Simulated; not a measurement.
**Sn2Ir under changes of volume**

One of the cells (21.217 Å³/atom); the others are scaled copies at fixed shape and fractional positions:

```
Ir Sn
1.0
     0.00000    3.16900    3.16900
     3.16900    0.00000    3.16900
     3.16900    3.16900    0.00000
Ir Sn
1 2
Direct
  0.00000 0.00000 0.00000
  0.75000 0.75000 0.75000
  0.25000 0.25000 0.25000
```

```yaml
Program: an electronic-structure code
Functional: LDA
Potentials_or_basis: built-in PAW
Cutoff: "420 eV (not typed: the program's choice for these potentials)"
k_mesh: 7 × 7 × 7
Occupations: fermi-dirac, width 0.05 eV
Spin: no spin polarisation
```

```csv
volume (Å³/atom),energy over the lowest point (meV/atom),pressure (GPa)
19.944,16.39,6.6
20.368,3.87,3.1
20.792,0.00,0.1
21.217,3.46,-2.4
21.641,13.15,-4.6
22.065,?,?
22.490,47.69,-8.3
```

What does the run at 22.065 Å³/atom give?

Energy over the lowest point 28.11 meV/atom; pressure -6.5 GPa.

Worked out: A Birch-Murnaghan fit of order 3 (a polynomial in V^(-2/3)) to the other rows has its minimum at 20.79 Å³/atom with B0 = V·E''(V) = 136 GPa and B' = 6.8. It gives 28.16 meV/atom at 22.065 Å³/atom, against the run's 28.11, and -dE/dV = -6.6 GPa, against -6.5.

Energies are extrapolated to zero smearing.

Caveats: the PAW data sets come from PBE, with cores solved anew for the run's functional, which leaves a small shift of forces and pressure.

Run times: 7 timed runs behind this (LDA single point; inputs of 3 atoms) needed 0.46 to 0.6 s of wall time each (median 0.5 s), on 2 threads of AMD EPYC 9R45 (Zen 5). Launch command: `dft run input.yaml --threads 2 --pin off --max-ram 5632MiB --backend cpu --events-out ev --progress --plain --runs-dir out`. The hosts were shared, so the times are rough. The program was a development build.
